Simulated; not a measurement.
C: pressure and energy less free atoms against volume scale

All results are calculated. Periodic Kohn-Sham DFT of a crystal at fixed atoms, scaled to volume_scale times the given cell; pressure positive in compression, energy less spherical unpolarised free atoms, largest_vzz the field gradient of largest size among the nuclei.

The cell before it is scaled or strained (space group Fmmm, No. 69):
```
CELL_PARAMETERS angstrom
0.00000 2.12700 3.34800
1.22800 0.00000 3.34800
1.22800 2.12700 0.00000
ATOMIC_POSITIONS crystal
C 0.16667 0.83333 0.16667
C 0.83333 0.16667 0.83333
```

Settings of every row: method all-electron LAPW; functional PBE; relativity scalar; k mesh 18x18x18; filling fermi-dirac; smearing width 0.05 eV; basis error target 0.25 meV/atom; nucleus gaussian.

Atom start moment: 0 on all atoms.

Limits: a layered crystal: even scaling strains the bonds within the layers, so this curve is stiffer than the crystal under pressure; small gap, it may come from the mesh.

```
row  volume scale  V (Å³/atom)  pressure (GPa)  energy less free atoms (eV/atom)
  1          0.94         8.22          24.561                           -9.1734
  2        0.9405        8.225           24.37                            -9.174
  3          0.96        8.395               ?                                 ?
  4          0.98         8.57          10.608                           -9.2113
  5          0.99        8.657           7.498                           -9.2162
  6             1        8.745           4.525                           -9.2195
  7          1.01        8.832           1.684                           -9.2212
  8          1.02         8.92          -1.032                           -9.2214
  9          1.04        9.095           -6.11                           -9.2174
 10          1.06         9.27         -10.751                           -9.2082
```

Question: what pressure and energy less free atoms should row 3 give?

Worked fit of pressure. Take u = (V_r/V)^(2/3) − 1 with V_r = 8.745 Å³ an atom, which is twice the finite (Eulerian) strain; such expansions in the strain, on which the Birch-Murnaghan equation of state is built, carry the rest volume and the bulk modulus. The shown rows have u = 0.04214, 0.04172, 0.01357, 0.00677, 0, -0.00658, -0.01312, -0.02582, -0.03812. Least squares give pressure = 4.5175 + 436.217 × u + 941.61 × u² GPa; a straight line predicts inner rows, each left out in turn, worse (root mean square 0.66 against 0.015 GPa). The rows lie off it by -0.011, 0.015, -0.002, -0.016, 0.008, -0.004, 0.012, 0.008, -0.008 (root mean square 0.01 GPa). The pressure vanishes at u = -0.0106, or V = 8.886 Å³ an atom, and there the bulk modulus at fixed shape and fractions is B = −V dP/dV = (2/3)(1 + u) dP/du = 275 GPa. Letting shape and atoms relax would as a rule lower it, by much in layered, chain or molecular crystals. The withheld row has u = 0.0276, so the fit gives 4.5175 + 436.217 × (0.0276) + 941.61 × (0.0276)² = 17.274 GPa.

The calculation gave 17.267 GPa. The fit lies 0.007 GPa (0.02 % of the column's range) above it; its largest miss of a shown row is 0.016 GPa.

Worked fit of energy less free atoms. Take u = (V_r/V)^(2/3) − 1 with V_r = 8.745 Å³ an atom, which is twice the finite (Eulerian) strain; such expansions in the strain, on which the Birch-Murnaghan equation of state is built, carry the rest volume and the bulk modulus. The shown rows have u = 0.04214, 0.04172, 0.01357, 0.00677, 0, -0.00658, -0.01312, -0.02582, -0.03812. Least squares give energy less free atoms = −9.21951 + 0.3656 × u + 17.346 × u² eV/atom; a straight line predicts inner rows, each left out in turn, worse (root mean square 0.012 against 7.3e-05 eV/atom). The rows lie off it by -0.0001, 0.0001, 0.0001, 0.0000, 0.0000, 0.0000, -0.0001, 0.0000, 0.0000. Its lowest point lies at u = -0.0105, or V = 8.885 Å³ an atom, and the curvature there gives the bulk modulus at fixed shape and fractions, B = (4/9)(1 + u)² E″(u)/V = 272 GPa. Letting shape and atoms relax would as a rule lower it, by much in layered, chain or molecular crystals. The withheld row has u = 0.0276, so the fit gives −9.21951 + 0.3656 × (0.0276) + 17.346 × (0.0276)² = -9.1962 eV/atom.

The calculation gave -9.1961 eV/atom. The fit lies 0.0001 eV/atom (0.21 % of the column's range) below it, one unit of the last digit.

Time and hardware: 10 timed runs behind this (inputs of 2 atoms) needed 54 s to 2.2 min of wall time each (median 73 s), on one thread of various Arm Neoverse and Intel Xeon processors. Launch command of the longest: `dft run input.yaml --threads 1 --pin off --max-ram 2048MiB --backend cpu --events-out ev --progress --plain --runs-dir out`. The hosts were shared with other jobs. The program was a development build.
